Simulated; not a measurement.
**Li at several levels of theory**

One geometry, relaxed with PBE, and single points on it; plane waves with PAW potentials, scalar-relativistic unless the row names spin-orbit coupling. No spin polarisation. Meshes are on the primitive cell of 1 atom. Gaps are the least over mesh and band path; pressure is positive in compression. Smearing is Gaussian, 0.10 eV.

Space group Im-3m (No. 229). a = 3.432 Å, b = 3.432 Å, c = 3.432 Å, α = 90.00°, β = 90.00°, γ = 90.00°
| atom | site | symmetry | x | y | z |
| --- | --- | --- | --- | --- | --- |
| Li | 2a | m-3m | 0.0000 | 0.0000 | 0.0000 |

```csv
level,cutoff (eV),k mesh,gap (eV),pressure (GPa),rough cost with bands (core-min)
PBE,420,16×16×16,0,0.0,1.5
```

What do r2SCAN, PBEsol give on the same cell?

```tsv
level	cutoff (eV)	k mesh	gap (eV)	pressure (GPa)	rough cost with bands (core-min)
r2SCAN	500	16×16×16	0	0.6	1.2
PBEsol	420	16×16×16	0	0.0	1.6
```

Hardware for the timed runs behind this: one thread of Arm Neoverse V2. The hosts were shared with other jobs. The program was a development build.
